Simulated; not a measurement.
## SrCaZnSi2O7: field gradients at two levels of theory

Cell: a computed structure from the Materials Project (it need not be an observed phase), taken as it stands.

Space group P2_1 (No. 4); a = 5.1333, b = 8.0137, c = 8.0059 Å, β = 90.89°.

```csv
site,Wyckoff,site symmetry,x,y,z
Sr,2a,1,0.4922,0.1638,0.9145
Ca,2a,1,0.4970,0.8273,0.5800
Zn,2a,1,0.9997,0.5007,0.7480
Si7,2a,1,0.0603,0.6399,0.3954
Si9,2a,1,0.0556,0.3605,0.1162
O11,2a,1,0.7460,0.6430,0.3972
O13,2a,1,0.7420,0.3608,0.1160
O15,2a,1,0.2192,0.5836,0.5667
O17,2a,1,0.1991,0.4201,0.9435
O19,2a,1,0.7900,0.6896,0.8252
O21,2a,1,0.7903,0.3125,0.6621
O23,2a,1,0.8292,0.9981,0.7417
```

One atom of each set is listed.

First run. Method: Kohn–Sham DFT, PBE, plane waves and PAW, scalar-relativistic, 420 eV cutoff, Γ-centred 5×3×3 k-points, Fermi–Dirac smearing 0.02 eV.

```csv
site,V_zz (10²¹ V/m²),η
Sr,-5.98,0.23
Ca,-2.35,0.16
Zn,2.79,0.02
Si7,3.45,0.94
Si9,3.64,0.86
O11,4.19,0.18
O13,4.22,0.07
O15,4.08,0.87
O17,4.99,0.53
O19,4.55,0.72
O21,4.48,0.66
O23,6.79,0.36
```

Second run. The same atoms and settings, except that the functional is r2SCAN and the cutoff is 500 eV.

Question: Given the first result, estimate the second.

Answer: 

```tsv
site	V_zz	η	change of V_zz
Sr	-6.19	0.25	-0.21
Ca	-2.40	0.19	-0.05
Zn	2.71	0.02	-0.08
Si7	3.49	0.96	+0.04
Si9	3.68	0.88	+0.04
O11	4.11	0.16	-0.08
O13	4.16	0.06	-0.06
O15	4.03	0.83	-0.05
O17	4.92	0.52	-0.07
O19	4.50	0.71	-0.05
O21	4.41	0.62	-0.07
O23	6.74	0.36	-0.05
```

The largest change of V_zz is on Sr, from -5.98 to -6.19. In per cent, |V_zz| changes by +3 on Sr, +2 on Ca, -3 on Zn, +1 on Si, -2 to -1 on O (all sites that start above 0.5).

Without spin–orbit coupling (the program notes it for Sr) the gradients can shift by some per cent, and by up to a factor of two, as the program warns.
For the second run: At this cell the principal stresses reach 5 GPa in size with r2SCAN, which can matter for small gradients. The largest force is 0.5 eV/Å, so the atoms aren't at the calculated equilibrium and relaxing them would move these values. With these PAW files V_zz is typically within 2 to 3 % of all-electron values, but misses above 10 % occur on Zn.

Cost: of two timed runs behind this (inputs of 24 atoms), the shorter needed 2.2 min of wall time and the longer 3.5 min, on one thread of Arm Neoverse V1. Launch command: `dft run input.yaml --threads 1 --pin off --max-ram 2560MiB --backend cpu --events-out ev --progress --plain --runs-dir out`. The hosts were shared, so the times are rough. The program was a development build.
